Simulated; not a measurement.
**YP: enthalpy against pressure**

YP, Fm-3m, a = 5.684 Å. The structure is a COD entry; whether it is the stable form wasn't checked. The program: r2SCAN, PAW, 500 eV, Γ-centred 14×14×14 mesh on 2 atoms, Gaussian smearing 0.10 eV; no spin polarisation. Cell and atoms are relaxed at each pressure, and no other structure is tried, so the rows at high pressure may lie past a change of phase. y is the enthalpy over the state at zero pressure; there V0 = 22.950 Å³/atom. The pressures are the targets, met within 0.02 GPa.

```tsv
P (GPa)	y (eV/atom)
-2.0	-0.2898
0.0	0.0000
2.0	0.2833
5.0	0.6977
10.0	?
20.0	2.6210
40.0	4.9202
```

Problem. Fit y = c1 P + c2 P² + c3 P³ to the other rows, say what c1 and c2 mean, and predict the missing value.

Solution. Least squares on the rows shown. y = 0.14303 P − 0.00069802 P² + 4.9333×10⁻⁶ P³. Since dH/dP = V, c1 is V0: 0.14303 eV/GPa × 160.2 = 22.913 Å³ against 22.950; c2 = −V0/(2B0) gives B0 = 102 GPa, where a Birch–Murnaghan fit to the volumes of the same runs (not shown) gives 89 GPa: a cubic over this range folds the higher terms into c2. At P = 10.0 the fit asked for gives 1.3654 eV/atom. The run gave 1.3635 eV/atom, so the fit is 0.0019 eV/atom too high, 0.036 % of the span of the series, against an rms of 0.0005 eV/atom on the fitted rows. With a term in P⁴ added, a fit to the same known rows predicts 1.3632 eV/atom, so most of the miss is curvature that the known rows already hold.

Timing: 7 of the runs behind this (inputs of 2 atoms) took 30 to 40 s of wall time each (median 32 s), on one thread (processor not recorded). Among them: r2SCAN cell relaxation, 34 s. Launch command: `dft run input.yaml --threads 1 --pin off --max-ram 1331MiB --backend cpu --events-out ev --progress --plain --runs-dir out`. The program was a development build.
